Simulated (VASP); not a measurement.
A run of VASP 6.6.1 is set up as follows.

INCAR

```
PREC = Accurate
ENCUT = 520
EDIFF = 1E-6
ISMEAR = -1
SIGMA = 0.05
LREAL = Auto
LASPH = True
NELM = 60
ALGO = Normal
ISIF = 2
LWAVE = False
LCHARG = True
GGA = PS
LELF = True
LVHAR = True
NBANDS = 78
```

KPOINTS

```
Automatic mesh
0
Gamma
  2 2 1
```

Contents of POSCAR:

```
AlZn2SbH12O12
1.0
    5.5095420000      0.0000000000      0.0000000000
   -2.7547710000      4.7714040000      0.0000000000
    0.0000000000      0.0000000000     10.0003190000
Al Zn Sb H O
1 2 1 12 12
Direct
   -0.0335226359      0.0103114303     -0.0486384484
    0.6345989524      0.3678162654      1.0049779412
    0.3401122918      0.7065425606     -0.0176394373
    0.0396020004     -0.0337636469      0.5162635312
    0.5740306973      0.5284817634      0.5369528712
    0.5533825347      0.2244412756      0.4024571616
    0.2096874691      0.3421634387      0.6669887231
    0.8976195293      0.8848548561      0.2871408402
    0.1024859913      0.6590932145      0.6521291971
    0.9915603435      0.3534389459      0.3831177785
    0.6079838597      0.6724016663      0.7883048531
    0.2973283053      0.4060020908      0.1696545880
   -0.1926988308      0.2200610135      0.7977645513
    1.1283678451      0.8708128677      0.1212761313
    0.2884650933      1.0960295963      0.7874248811
    0.5759720979     -0.0622039131      0.1862640582
    0.6448848356      0.6741831126      0.8791819541
    0.1933447991      0.3675228507      0.0851672832
   -0.1304966557      0.2718277471      0.8906715876
    0.9420824814      0.7816776781      0.0829773530
    0.2927971089      1.0706073097      0.8918915487
    0.4868410206     -0.0217546030      0.1221961019
    0.7366586486      0.6651920483      0.6113704973
    0.3729921420      0.2852200317      0.4396459753
    0.0697047965      0.1430396588      0.6937378698
    0.9780520531      0.7717225370      0.3411691167
    0.2633531870      0.8104323172      0.5996308718
    0.8728135577      0.1826296830      0.4294463007
```

Potentials or basis: VASP PAW PBE potentials, release 64 (Al, Zn, Sb, H, O).

Command:

```bash
$ cat potpaw_PBE.64/Al/POTCAR potpaw_PBE.64/Zn/POTCAR potpaw_PBE.64/Sb/POTCAR potpaw_PBE.64/H/POTCAR potpaw_PBE.64/O/POTCAR > POTCAR
$ mpirun -np 1 vasp_std > vasp.out
```

Task: Predict the largest force.

Result: 5.389 eV/Å.

Task: Predict the band gap on the k mesh.

Result: 2.24 eV, indirect (least direct gap 2.34 eV).

Task: Estimate the pressure.

Result: 0.0 GPa.

Stress tensor (GPa, compression positive):
```
-0.83  2.35 -0.37
 2.35 -1.79  0.57
-0.37  0.57  2.50
```

Caveat: the k mesh is coarse (spacing up to 0.66 Å⁻¹), so the values aren't converged; the PAW data sets were made with another functional, which shifts forces and pressure a little; spin-orbit coupling is left out, which moves the levels of the heavy elements; an odd mesh through Γ misses points on the zone boundary, where band edges often lie. Expect the measured gap to be larger: semilocal functionals such as PBEsol lack the derivative discontinuity.

Timing: the PBEsol single point behind this (28 atoms in its input) took 5.8 min (wall time) on one MPI rank of AMD EPYC 7R13 (Zen 3). The host was shared with other jobs.
